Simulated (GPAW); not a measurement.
# HgSe (F-43m) in GPAW: further runs

Aim: see how the results for HgSe move with the level of theory and the settings. Levels: RPBE+D3(BJ), PBE, PBEsol+D3. Tasks: equation of state.

All numbers are computed with GPAW 26.7.0; they aren't measurements. Logs are shortened: lines on timing, memory, paths and dates and some standing lists are left out, and cuts for length are marked. The log counts tension as positive stress, the text compression.

**What was measured.**

“The pseudo-binary mercury chalcogenide alloy HgSe0.7S0.3 at high pressure: a mechanism of the zinc blende/cinnabar reconstructive phase transition”, 2002, arxiv:cond-mat/0209548 quotes, for a bulk crystal of HgSe: bulk modulus 51.6 ± 0.2 GPa.

The results are compared with them further down.

**1. Starting point**

It takes space group F-43m (No. 216, cubic). The conventional cell has a = 6.078 Å, b = 6.078 Å, c = 6.078 Å, α = 90.00°, β = 90.00°, γ = 90.00°. Around Hg (site symmetry -43m) lie 4 Se at 2.63 Å. Se (site symmetry -43m) is surrounded by 4 Hg at 2.63 Å.

**2. Equation of state, RPBE+D3(BJ)**

Input file run.py:

```python
from ase.calculators.mixing import SumCalculator
from ase.eos import EquationOfState
from ase.io import Trajectory
from ase.spacegroup import crystal
from ase.units import GPa
from dftd3.ase import DFTD3
from gpaw import GPAW, PW

# Hg 4a
# Se 4c
atoms = crystal(['Hg', 'Se'],
                basis=[[0.0, 0.0, 0.0],
                       [0.25, 0.25, 0.25]],
                spacegroup=216, setting=1,  # F-43m
                cellpar=[6.078, 6.078, 6.078, 90.0, 90.0, 90.0],
                primitive_cell=True)

traj = Trajectory('eos.traj', 'w')
volumes, energies = [], []
for x in [0.94, 0.96, 0.98, 1.0, 1.02, 1.04, 1.06]:
    a = atoms.copy()
    a.set_cell(atoms.cell * x**(1 / 3), scale_atoms=True)
    calc = GPAW(mode=PW(600),
                xc='RPBE',
                kpts={'size': (6, 6, 6), 'gamma': True},
                occupations={'name': 'fermi-dirac', 'width': 0.05},
                nbands=18,
                convergence={'density': 1e-05, 'energy': 1e-05},
                maxiter=150,
                txt=f'eos-{x:.2f}.txt')
    a.calc = SumCalculator([calc, DFTD3(method='rpbe', damping='d3bj')])
    energies.append(a.get_potential_energy())
    volumes.append(a.get_volume())
    p = -a.get_stress()[:3].mean() / GPa
    calc.write(f'eos-{x:.2f}.gpw')
    traj.write(a)
    print(f'{x:.2f} {volumes[-1]:10.4f} A^3 {energies[-1]:14.6f} eV {p:9.3f} GPa', flush=True)

v0, e0, B = EquationOfState(volumes, energies, eos='birchmurnaghan').fit()
print(f'V0 = {v0:.4f} A^3, E0 = {e0:.6f} eV, B0 = {B / GPa:.2f} GPa')
```

Potentials or basis: the program's PAW data sets (release 1.2.1) made for this functional, pw.

The run is started by

```
$ OMP_NUM_THREADS=1 python run.py
```

Standard output:

```text
__  _  _
 | _ |_)|_||  |
 |__||  | ||/\| - 26.7.0

Input parameters:
  mode=PW(ecut=600.0),
  convergence={'density': 1e-05, 'energy': 1e-05},
  kpts=MonkhorstPack(size=(6, 6, 6), gamma=True),
  maxiter=150,
  nbands=18,
  occupations=Occupations(name='fermi-dirac', width=0.05),
  xc=XC(name='RPBE')

Diagonalizing LCAO Hamiltonian
Converting LCAO to pw mode

           Se

       Hg

Atoms  # Å, Bohr magnetons
|   | symbol |        x |        y |        z |    initial magnetic moments |
|---|--------|----------|----------|----------|-----------------------------|
| 0 |     Hg | 0.000000 | 0.000000 | 0.000000 | ( 0.0000,  0.0000,  0.0000) |
| 1 |     Se | 1.488481 | 1.488481 | 1.488481 | ( 0.0000,  0.0000,  0.0000) |

Unit cell  # Å
| periodic |        x |        y |        z |  lengths |    angles |
|----------|----------|----------|----------|----------|-----------|
|      yes | 0.000000 | 2.976962 | 2.976962 | 4.210060 | 60.000000 |
|      yes | 2.976962 | 0.000000 | 2.976962 | 4.210060 | 60.000000 |
|      yes | 2.976962 | 2.976962 | 0.000000 | 4.210060 | 60.000000 |

Number of symmetries: 24
Symmetry operations  # r_c * U_cc + t_c -> r_c
|    | kind |            matrix            |
|----|------|------------------------------|
|  0 |  E   |  1, 0, 0,  0, 1, 0,  0, 0, 1 |
|  1 |  σ   |  1, 0, 0,  0, 0, 1,  0, 1, 0 |
|  2 |  σ   |  1, 0,-1,  0, 1,-1,  0, 0,-1 |
|  3 |  C3  |  1, 0,-1,  0, 0,-1,  0, 1,-1 |
|  4 |  C3  |  1,-1, 0,  0,-1, 1,  0,-1, 0 |
|  5 |  σ   |  1,-1, 0,  0,-1, 0,  0,-1, 1 |
|  6 |  σ   |  0, 1, 0,  1, 0, 0,  0, 0, 1 |
|  7 |  C3  |  0, 1, 0,  0, 0, 1,  1, 0, 0 |
|  8 |  C2  |  0, 1,-1,  1, 0,-1,  0, 0,-1 |
|  9 |  S4  |  0, 1,-1,  0, 0,-1,  1, 0,-1 |
| 10 |  C3  |  0, 0, 1,  1, 0, 0,  0, 1, 0 |
| 11 |  σ   |  0, 0, 1,  0, 1, 0,  1, 0, 0 |
| 12 |  S4  |  0, 0,-1,  1, 0,-1,  0, 1,-1 |
| 13 |  C3  |  0, 0,-1,  0, 1,-1,  1, 0,-1 |
| 14 |  S4  |  0,-1, 1,  1,-1, 0,  0,-1, 0 |
| 15 |  C2  |  0,-1, 1,  0,-1, 0,  1,-1, 0 |
| 16 |  C3  |  0,-1, 0,  1,-1, 0,  0,-1, 1 |
| 17 |  S4  |  0,-1, 0,  0,-1, 1,  1,-1, 0 |
| 18 |  S4  | -1, 1, 0, -1, 0, 1, -1, 0, 0 |
| 19 |  C3  | -1, 1, 0, -1, 0, 0, -1, 0, 1 |
| 20 |  C3  | -1, 0, 1, -1, 1, 0, -1, 0, 0 |
| 21 |  S4  | -1, 0, 1, -1, 0, 0, -1, 1, 0 |
| 22 |  σ   | -1, 0, 0, -1, 1, 0, -1, 0, 1 |
| 23 |  C2  | -1, 0, 0, -1, 0, 1, -1, 1, 0 |

BZ-sampling:
  Number of BZ points: 216
  Number of IBZ points: 16

  Monkhorst-Pack size: [6, 6, 6]
  Monkhorst-Pack shift: [0.08333333333333333, 0.08333333333333333, 0.08333333333333333]

K-points  # in reciprocal-cell coordinates
|     |                                coordinates |     weight |
|-----|--------------------------------------------|------------|
|   0 | (  0.00000000,   0.00000000,   0.00000000) | 0.00462963 |
|   1 | (  0.16666667,   0.16666667,   0.00000000) | 0.02777778 |
|   2 | (  0.16666667,   0.16666667,   0.16666667) | 0.03703704 |
|   3 | (  0.33333333,   0.16666667,   0.16666667) | 0.05555556 |
|   4 | (  0.33333333,   0.33333333,  -0.33333333) | 0.05555556 |
|   5 | (  0.33333333,   0.33333333,   0.00000000) | 0.02777778 |
|   6 | (  0.33333333,   0.33333333,   0.16666667) | 0.11111111 |
|   7 | (  0.33333333,   0.33333333,   0.33333333) | 0.03703704 |
|   8 | (  0.50000000,   0.33333333,  -0.33333333) | 0.11111111 |
|   9 | (  0.50000000,   0.33333333,  -0.16666667) | 0.05555556 |
| ... |                                            |            |
|  15 | (  0.50000000,   0.50000000,   0.50000000) | 0.01851852 |

Plane wave coefficients: 1807
Cutoff: 600.0 eV

Spin-components: 1 (collinear spins)
Bands:           18
Projectors:      11
Spin-degeneracy: 2
Datatype:        complex128

Parallelization:
  kpt:    1
  domain: 1
  band:   1

Density:
  Valence electrons: 24.0
  Components: 1
  Grid points: [24 24 24]
  Charge: 0.0  # |e|

Potential:
  Grid points: [24 24 24]

species:
  Hg:
    name:    Mercury
    Z:       80.0
    valence: 18
    core:    62
    charge:  0.0  # [|e|]
    compensation charges:
      type: gauss
      rc: 0.41  # [Å]
      lmax: 2
    cutoffs:
      filter: 2.17  # [Å]
      core: 2.06  # [Å]
    projectors
    | kind |    occ | energy [eV] | rcut [Å] |
    |------|--------|-------------|----------|
    |   6s |  2.000 |      -6.675 |    1.307 |
    |   5p |  6.000 |     -66.504 |    1.291 |
    |   6p |  0.000 |      -1.053 |    1.291 |
    |   5d | 10.000 |      -9.841 |    1.302 |
    |    s |        |      20.536 |    1.307 |
    |    d |        |      17.370 |    1.302 |

    Using partial waves for Hg as LCAO basis

  Se:
    name:    Selenium
    Z:       34.0
    valence: 6
    core:    28
    charge:  0.0  # [|e|]
    compensation charges:
      type: gauss
      rc: 0.27  # [Å]
      lmax: 2
    cutoffs:
      filter: 1.77  # [Å]
      core: 2.67  # [Å]
    projectors
    | kind |    occ | energy [eV] | rcut [Å] |
    |------|--------|-------------|----------|
    |   4s |  2.000 |     -17.221 |    0.847 |
    |   4p |  4.000 |      -6.481 |    1.005 |
    |    s |        |       9.991 |    0.847 |
    |    p |        |      20.730 |    1.005 |
    |    d |        |       0.000 |    0.847 |

    Using partial waves for Se as LCAO basis

Reference energy: -599280.634650  # eV

eigensolver:
  PPCG
  Converge bands: occupied
  niter=2

density mixing:
  MSR1-Mixer
  Pratt-step length: 0.05
  Maximum mixing coefficient: 0.75
  Old densities: 10
  SVD Regularization: 0.005
  Good broyden scale: 1.0
  Trust region scale: 1.0
  Backstep threshold: 4.0
  History deletion threshold: 6.0
  Fourier metric: weight=20.0, sigma=0.015

occupation numbers:
  Fermi-Dirac:
    width: 0.0500  # eV

poisson solver:
  ecut: 4800.0  # eV

xc functional:
  name: RPBE with 2 nearest neighbor stencil

convergence criteria:
- Maximum integral of absolute [dens]ity change: 1e-05 electrons / valence electron
- Maximum [total energy] change in last 3 cyles: 1e-05 eV / valence electron
- Maximum integral of absolute [eigenst]ate change: 4e-08 eV^2 / valence electron
maximum number of iterations: 150

SCF iterations
|iter     | |      energy | eigst |  dens |
|---------|-|-------------|-------|-------|
|iter:   1| |   -4.044914 | -0.11 |       |
|iter:   2| |   -3.984118 | -2.20 | -1.35 |
|iter:   3| |   -3.822595 | -1.72 | -1.39 |
|iter:   4| |   -3.839803 | -2.55 | -1.89 |
|iter:   5| |   -3.846776 | -3.00 | -2.27 |
|iter:   6| |   -3.847375 | -4.17 | -3.10 |
|iter:   7| |   -3.847493 | -4.60 | -3.65 |
|iter:   8| |   -3.847495c| -6.24 | -4.27 |
|iter:   9| |   -3.847495c| -6.99 | -4.91 |
|iter:  10| |   -3.847495c| -7.71c| -5.47c|

Converged in 10 steps
Energy contributions relative to reference atoms: (reference = -599280.634650)

Energy contributions:
  Kinetic:          42.150518
  Coulomb:         -35.079757
  Zero:             -2.189810
  External:          0.000000
  Xc:               -8.727972
  Entropy:          -0.000946
  Spinorbit:         0.000000
  ----------------------------
  Free energy:      -3.847968
  Extrapolated:     -3.847495

dipole moment: (-23.960682, -23.960682, -23.960682)  # |e|*Ang

Fermi level: 5.418
Eigenvalues  # (at kpt = [0.000, 0.000, 0.000])
| band index |      eig [eV] | occ [0-2] |
|------------|---------------|-----------|
|          0 |       -57.937 |     2.000 |
|        ... |               |           |
|          5 |        -2.301 |     2.000 |
|          6 |        -2.301 |     2.000 |
|          7 |        -1.480 |     2.000 |
|          8 |        -1.480 |     2.000 |
|          9 |         4.772 |     2.000 |
|         10 |         5.382 |     1.346 |
|         11 |         5.382 |     1.346 |
|         12 |         5.382 |     1.346 |
|         13 |        10.860 |     0.000 |
|         14 |        10.860 |     0.000 |
|         15 |        10.860 |     0.000 |
|         16 |        14.426 |     0.000 |
|         17 |        16.842 |     0.000 |

No gap
No difference between direct/indirect transitions

Stress tensor  # eV/Ang^3
|         x |         y |         z |
|-----------|-----------|-----------|
| -0.075760 |  0.000000 |  0.000000 |
|  0.000000 | -0.075760 |  0.000000 |
|  0.000000 |  0.000000 | -0.075760 |

# Writing to eos-0.94.gpw (mode='')
```

Run time: 77 s. Hardware: 1 thread of Arm Neoverse V1, shared host; peak memory 0.24 GiB.

Results:

| Quantity | Value |
| --- | --- |
| Equilibrium volume | 27.15 Å³/atom |
| Bulk modulus | 62 GPa |
| Pressure derivative of the bulk modulus | 4.8 |

Energy against volume, from the lowest point:
| volume (Å³/atom) | energy (meV/atom) |
| --- | --- |
| 26.383 | 4.12 |
| 26.944 | 0.00 |
| 27.505 | 0.64 |
| 28.067 | 5.41 |
| 28.628 | 13.92 |
| 29.189 | 25.70 |
| 29.751 | 40.42 |

Spin-orbit coupling is left out, which matters for the levels of Hg.

**3. Equation of state, PBE**

Edit run.py of step 2 so:

```diff
@@ -1,2 +1 @@
-from ase.calculators.mixing import SumCalculator
 from ase.eos import EquationOfState
@@ -5,4 +4,5 @@
 from ase.units import GPa
-from dftd3.ase import DFTD3
-from gpaw import GPAW, PW
+from gpaw import GPAW, PW, setup_paths
+
+setup_paths.insert(0, '.')
 
@@ -23,3 +23,3 @@
     calc = GPAW(mode=PW(600),
-                xc='RPBE',
+                xc='PBE',
                 kpts={'size': (6, 6, 6), 'gamma': True},
@@ -30,4 +30,4 @@
                 txt=f'eos-{x:.2f}.txt')
-    a.calc = SumCalculator([calc, DFTD3(method='rpbe', damping='d3bj')])
-    energies.append(a.get_potential_energy())
+    a.calc = calc
+    energies.append(a.get_potential_energy(force_consistent=True))
     volumes.append(a.get_volume())
```

Potentials or basis: PAW data sets generated in the run's folder for this functional, pw.

The run is started by

```
$ gpaw-setup -f PBE Hg Se
$ OMP_NUM_THREADS=1 python run.py
```

Run time: 79 s. Hardware: 1 thread of Arm Neoverse V1, shared host; peak memory 0.23 GiB.

It converged, with:

* Equilibrium volume: 30.86 Å³/atom (rough: see the caveat)
* Bulk modulus: 43 GPa (rough)

Energy against volume, from the lowest point:
| volume (Å³/atom) | energy (meV/atom) |
| --- | --- |
| 26.383 | 112.73 |
| 26.944 | 81.17 |
| 27.505 | 55.51 |
| 28.067 | 35.05 |
| 28.628 | 19.32 |
| 29.189 | 7.77 |
| 29.751 | 0.00 |

Caveat: the minimum lies near or beyond the end of the volumes run.

**4. Equation of state, PBEsol+D3**

Input file run.py:

```python
from ase.calculators.mixing import SumCalculator
from ase.eos import EquationOfState
from ase.io import Trajectory, read
from ase.units import GPa
from dftd3.ase import DFTD3
from gpaw import GPAW, PW, setup_paths

setup_paths.insert(0, '.')

atoms = read('POSCAR')

traj = Trajectory('eos.traj', 'w')
volumes, energies = [], []
for x in [0.94, 0.96, 0.98, 1.0, 1.02, 1.04, 1.06]:
    a = atoms.copy()
    a.set_cell(atoms.cell * x**(1 / 3), scale_atoms=True)
    calc = GPAW(mode=PW(600),
                xc='PBEsol',
                kpts={'size': (6, 6, 6), 'gamma': True},
                occupations={'name': 'fermi-dirac', 'width': 0.05},
                nbands=18,
                convergence={'density': 1e-05, 'energy': 1e-05},
                maxiter=150,
                txt=f'eos-{x:.2f}.txt')
    a.calc = SumCalculator([calc, DFTD3(method='pbesol', damping='d3zero')])
    energies.append(a.get_potential_energy())
    volumes.append(a.get_volume())
    p = -a.get_stress()[:3].mean() / GPa
    calc.write(f'eos-{x:.2f}.gpw')
    traj.write(a)
    print(f'{x:.2f} {volumes[-1]:10.4f} A^3 {energies[-1]:14.6f} eV {p:9.3f} GPa', flush=True)

v0, e0, B = EquationOfState(volumes, energies, eos='birchmurnaghan').fit()
print(f'V0 = {v0:.4f} A^3, E0 = {e0:.6f} eV, B0 = {B / GPa:.2f} GPa')
```

Input file POSCAR:

```
HgSe
1.0
    0.0000000000      3.0390000000      3.0390000000
    3.0390000000      0.0000000000      3.0390000000
    3.0390000000      3.0390000000      0.0000000000
Hg Se
1 1
Direct
    0.0000000000      0.0000000000      0.0000000000
    0.7500000000      0.7500000000      0.7500000000
```

Potentials or basis: PAW data sets generated in the run's folder for this functional, pw.

The run is started by

```
$ gpaw-setup -f PBEsol Hg Se
$ OMP_NUM_THREADS=1 python run.py
```

Standard output:

```text
__  _  _
 | _ |_)|_||  |
 |__||  | ||/\| - 26.7.0

Input parameters:
  mode=PW(ecut=600.0),
  convergence={'density': 1e-05, 'energy': 1e-05},
  kpts=MonkhorstPack(size=(6, 6, 6), gamma=True),
  maxiter=150,
  nbands=18,
  occupations=Occupations(name='fermi-dirac', width=0.05),
  xc=XC(name='PBEsol')

Diagonalizing LCAO Hamiltonian
Converting LCAO to pw mode

                     Se

       Hg

Atoms  # Å, Bohr magnetons
|   | symbol |        x |        y |        z |    initial magnetic moments |
|---|--------|----------|----------|----------|-----------------------------|
| 0 |     Hg | 0.000000 | 0.000000 | 0.000000 | ( 0.0000,  0.0000,  0.0000) |
| 1 |     Se | 4.465443 | 4.465443 | 4.465443 | ( 0.0000,  0.0000,  0.0000) |

Unit cell  # Å
| periodic |        x |        y |        z |  lengths |    angles |
|----------|----------|----------|----------|----------|-----------|
|      yes | 0.000000 | 2.976962 | 2.976962 | 4.210060 | 60.000000 |
|      yes | 2.976962 | 0.000000 | 2.976962 | 4.210060 | 60.000000 |
|      yes | 2.976962 | 2.976962 | 0.000000 | 4.210060 | 60.000000 |

[... 172 lines left out ...]

Converged in 9 steps
Energy contributions relative to reference atoms: (reference = -599068.620163)

Energy contributions:
  Kinetic:          36.527310
  Coulomb:         -30.228972
  Zero:             -2.222157
  External:          0.000000
  Xc:               -9.582681
  Entropy:          -0.000940
  Spinorbit:         0.000000
  ----------------------------
  Free energy:      -5.507441
  Extrapolated:     -5.506971

dipole moment: (-17.023113, -17.023113, -17.023113)  # |e|*Ang

Fermi level: 5.168
Eigenvalues  # (at kpt = [0.000, 0.000, 0.000])
| band index |      eig [eV] | occ [0-2] |
|------------|---------------|-----------|
|          0 |       -58.191 |     2.000 |
|        ... |               |           |
|          5 |        -2.554 |     2.000 |
|          6 |        -2.554 |     2.000 |
|          7 |        -1.721 |     2.000 |
|          8 |        -1.721 |     2.000 |
|          9 |         4.275 |     2.000 |
|         10 |         5.132 |     1.345 |
|         11 |         5.132 |     1.345 |
|         12 |         5.132 |     1.345 |
|         13 |        10.479 |     0.000 |
|         14 |        10.479 |     0.000 |
|         15 |        10.479 |     0.000 |
|         16 |        13.697 |     0.000 |
|         17 |        16.547 |     0.000 |

No gap
No difference between direct/indirect transitions

Stress tensor  # eV/Ang^3
|         x |         y |         z |
|-----------|-----------|-----------|
| -0.039425 | -0.000000 | -0.000000 |
| -0.000000 | -0.039425 |  0.000000 |
| -0.000000 |  0.000000 | -0.039425 |

# Writing to eos-0.94.gpw (mode='')
```

stdout:

```text
0.94    52.7655 A^3      -6.040288 eV     3.938 GPa
0.96    53.8882 A^3      -6.062596 eV     2.409 GPa
0.98    55.0108 A^3      -6.074748 eV     1.057 GPa
1.00    56.1335 A^3      -6.078062 eV    -0.136 GPa
1.02    57.2562 A^3      -6.073481 eV    -1.190 GPa
1.04    58.3788 A^3      -6.061990 eV    -2.120 GPa
1.06    59.5015 A^3      -6.044346 eV    -2.941 GPa
V0 = 56.0192 A^3, E0 = -6.078098 eV, B0 = 56.61 GPa
```

eos-1.00.txt:

```text
SCF iterations
|iter     | |      energy | eigst |  dens |
|---------|-|-------------|-------|-------|
|iter:   1| |   -5.796035 | -0.16 |       |
|iter:   2| |   -5.736695 | -2.21 | -1.39 |
|iter:   3| |   -5.576326 | -1.85 | -1.43 |
|iter:   4| |   -5.587219 | -2.71 | -1.91 |
|iter:   5| |   -5.591357 | -3.23 | -2.30 |
[... 37 lines left out ...]
|         14 |         9.771 |     0.000 |
|         15 |         9.771 |     0.000 |
|         16 |        12.771 |     0.000 |
|         17 |        15.633 |     0.000 |

No gap
No difference between direct/indirect transitions

Stress tensor  # eV/Ang^3
|         x |         y |         z |
|-----------|-----------|-----------|
| -0.012142 |  0.000000 | -0.000000 |
|  0.000000 | -0.012142 |  0.000000 |
| -0.000000 |  0.000000 | -0.012142 |

# Writing to eos-1.00.gpw (mode='')
```

Wall time 79 s (1 thread of Arm Neoverse V1, shared host); peak memory 0.26 GiB.

Results:

```yaml
Equilibrium_volume: 28.01 Å³/atom
Bulk_modulus: 57 GPa
Pressure_derivative_of_the_bulk_modulus: 5.2
```

Energy against volume, from the lowest point:
```
volume (Å³/atom)  energy (meV/atom)
          26.383              18.90
          26.944               7.74
          27.505               1.66
          28.067               0.00
          28.628               2.29
          29.189               8.03
          29.751              16.84
```

**5. The runs side by side**

```tsv
level	potentials or basis	V0 of scaled cells (Å³/atom)	B0 (GPa)
RPBE+D3(BJ)	the program's PAW data sets (release 1.2.1) made for this functional, pw	27.15	62
PBE	PAW data sets generated in the run's folder for this functional, pw	-	-
PBEsol+D3	PAW data sets generated in the run's folder for this functional, pw	28.01	57
```

Alike in all rows: task equation of state; no spin polarisation; cell as given; k mesh 6 × 6 × 6; cutoff (eV) 600; smearing fermi-dirac 0.05 eV.

Caveats: the minimum lies near or beyond the end of the volumes run (some runs).

Total energies depend on the potentials used, so only differences within one code and one set of settings carry meaning.

**6. How close it comes**

Step 2. A measured bulk modulus of HgSe is 51.6 GPa (quoted in “The pseudo-binary mercury chalcogenide alloy HgSe0.7S0.3 at high pressure: a mechanism of the zinc blende/cinnabar reconstructive phase transition”, 2002, arxiv:cond-mat/0209548); the calculated 62 GPa misses it by +20.6 %. The fit is for a static lattice scaled at fixed shape and fixed fractional positions.

Step 4. Against the measured bulk modulus of HgSe, 51.6 GPa (quoted in “The pseudo-binary mercury chalcogenide alloy HgSe0.7S0.3 at high pressure: a mechanism of the zinc blende/cinnabar reconstructive phase transition”, 2002, arxiv:cond-mat/0209548), the calculated 57 GPa is off by +9.7 %. The fit is for a static lattice scaled at fixed shape and fixed fractional positions.
